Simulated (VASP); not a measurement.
Set up this calculation in VASP 6.6.1, as the native input.

| Quantity | Value |
| --- | --- |
| Task | single point |
| Functional | PBE |
| Potentials or basis | VASP PAW PBE potentials, release 64 (Li_sv, O) |
| Cutoff | 520 eV |
| k mesh | 18 × 18 × 18 |
| Occupations | gaussian, width 0.15 eV |
| Spin | no spin polarisation |
| Dipole correction | no |
| Further INCAR settings | ALGO = Normal; EDIFF = 1e-06; NBANDS = 14 |

The structure of LiO2 lies in POSCAR:

```
LiO2
1.0
    0.0000000000      2.2741650000      2.2741650000
    2.2741650000      0.0000000000      2.2741650000
    2.2741650000      2.2741650000      0.0000000000
Li O
1 2
Direct
    0.0000000000      0.0000000000      0.0000000000
    0.2500000000      0.2500000000      0.2500000000
    0.7500000000      0.7500000000      0.7500000000
```

The cell isn't the ideal one: strain -0.030 along x and y, -0.030 along z, atoms carried along.

These files were run (other wordings do the same):

INCAR

```
  PREC = Accurate
  ENCUT = 520
  EDIFF = 1E-6
  ISMEAR = 0
  SIGMA = 0.15
  LREAL = False
  LASPH = True
  NELM = 100
  ALGO = Normal
  ISIF = 2
  LWAVE = False
  LCHARG = False
  GGA = PE
  NBANDS = 14
```

KPOINTS

```
regular mesh
0
Gamma
  18 18 18
```

Potentials or basis: VASP PAW PBE potentials, release 64 (Li_sv, O).

Launch:

```sh
$ cat potpaw_PBE.64/Li_sv/POTCAR potpaw_PBE.64/O/POTCAR > POTCAR
$ mpirun -np 1 vasp_std > vasp.out
```

It gave:

* Band gap on the k mesh: none (metal or under the smearing width)

Caveat: an odd number of electrons without spin polarisation forces a metal; a magnetic or distorted state may lie lower.

Run time: 31 s on 1 thread of Intel(R) Xeon(R) Platinum 8259CL CPU @ 2.50GHz (Skylake/Cascade Lake), on a shared host, peak memory 0.17 GiB.
